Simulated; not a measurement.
Density of states of MnFe (P4/mmm, a = 2.502 Å, b = 2.502 Å, c = 3.754 Å, α = 90.00°, β = 90.00°, γ = 90.00°), in states per eV and primitive cell, averaged over bins of 0.3 eV. Level of theory: DFT r2SCAN, scalar-relativistic, plane waves, PAW.

Cutoff 500 eV; k points 16×16×12 on the computed 2-atom cell (Γ-centred); Gaussian smearing, width 0.10 eV; collinear spin from starting moments -2.81 2.77 μB.

The cell is relaxed at this level. The states (both spins) are summed by tetrahedra on a 24×24×18 mesh at the self-consistent density. Energies are bin centres; the table starts no lower than −8 eV and ends at 6 eV, or lower where the solved bands end.

It is a metal at this level.

```
E − E_F (eV) total Mn 3d up Fe 3d down Mn 3d down Fe 3d up Fe 4s up Mn 4s up Fe 4s down
       -7.90   0.16      0.00        0.00        0.00      0.00      0.04      0.03        0.04
       -7.60   0.18      0.00        0.00        0.00      0.00      0.05      0.04        0.05
       -7.30   0.21      0.00        0.00        0.00      0.00      0.05      0.04        0.05
       -7.00   0.24      0.00        0.00        0.01      0.01      0.06      0.05        0.06
       -6.70   0.28      0.00        0.00        0.01      0.01      0.07      0.05        0.07
       -6.40   0.32      0.01        0.01        0.01      0.02      0.08      0.05        0.07
       -6.10   0.36      0.01        0.01        0.02      0.02      0.08      0.05        0.08
       -5.80   0.46      0.01        0.01        0.04      0.05      0.09      0.07        0.09
       -5.50   0.78      0.04        0.03        0.08      0.23      0.10      0.10        0.10
       -5.20   1.65      0.09        0.07        0.28      0.71      0.11      0.15        0.13
       -4.90   1.95      0.10        0.10        0.46      0.82      0.11      0.11        0.12
       -4.60   2.16      0.16        0.13        0.55      0.94      0.11      0.04        0.09
       -4.30   3.26      0.23        0.19        0.51      2.00      0.10      0.02        0.03
       -4.00   3.29      0.15        0.37        1.17      1.36      0.03      0.01        0.02
       -3.70   3.14      0.18        0.30        1.04      1.45      0.04      0.01        0.01
       -3.40   3.26      0.14        0.30        1.03      1.57      0.07      0.03        0.01
       -3.10   2.95      0.09        0.29        1.05      1.34      0.05      0.02        0.02
       -2.80   3.31      0.11        0.26        1.12      1.60      0.05      0.03        0.03
       -2.50   3.17      0.10        0.29        1.04      1.50      0.05      0.04        0.03
       -2.20   2.12      0.10        0.29        0.90      0.59      0.05      0.06        0.03
       -1.90   2.19      0.14        0.46        1.05      0.24      0.04      0.08        0.05
       -1.60   2.74      0.23        0.66        1.27      0.20      0.04      0.09        0.06
       -1.30   2.71      0.39        0.82        0.91      0.19      0.04      0.09        0.07
       -1.00   3.07      0.71        0.93        0.79      0.19      0.03      0.07        0.05
       -0.70   2.40      0.83        0.66        0.41      0.17      0.03      0.05        0.04
       -0.40   2.05      0.87        0.56        0.25      0.13      0.02      0.04        0.02
       -0.10   1.54      0.67        0.42        0.18      0.14      0.02      0.02        0.01
        0.20   1.65      0.59        0.60        0.19      0.16      0.02      0.01        0.02
        0.50   2.00      0.58        0.82        0.31      0.16      0.02      0.01        0.01
        0.80   3.00      0.86        1.11        0.63      0.19      0.05      0.02        0.01
        1.10   3.64      0.97        1.83        0.46      0.17      0.04      0.02        0.02
        1.40   2.51      0.41        1.70        0.25      0.04      0.00      0.01        0.03
        1.70   1.84      0.45        1.11        0.13      0.03      0.00      0.01        0.03
        2.00   1.94      1.10        0.52        0.08      0.07      0.01      0.02        0.03
        2.30   2.92      2.03        0.50        0.07      0.09      0.03      0.04        0.04
        2.60   2.06      1.45        0.21        0.05      0.06      0.06      0.04        0.04
        2.90   1.10      0.61        0.13        0.04      0.03      0.05      0.04        0.04
        3.20   0.97      0.50        0.11        0.03      0.02      0.04      0.04        0.04
        3.50   0.88      0.39        0.12        0.02      0.02      0.04      0.04        0.06
        3.80   0.61      0.14        0.09        0.02      0.01      0.04      0.04        0.05
        4.10   0.56      0.12        0.07        0.02      0.01      0.03      0.04        0.05
        4.40   0.57      0.13        0.05        0.02      0.01      0.03      0.05        0.04
        4.70   0.61      0.15        0.04        0.01      0.01      0.03      0.07        0.03
        5.00   0.51      0.09        0.04        0.01      0.01      0.03      0.05        0.03
        5.30   0.45      0.07        0.03        0.01      0.01      0.03      0.04        0.02
        5.60   0.40      0.05        0.02        0.01      0.00      0.02      0.03        0.02
```

The columns after the total are the main Löwdin projections on the occupied valence shells of the potentials; 1 other is left out. The rest of the total lies in those, in shells that are empty in the free atom, which aren't projected, and between the atoms.

The state reached may not be the lowest one.

Only this magnetic start was tried.

Whether MnFe exists in this form wasn't checked.

Cost: 1 run of about 1.8 core-minutes, on Arm Neoverse V1 (shared hosts).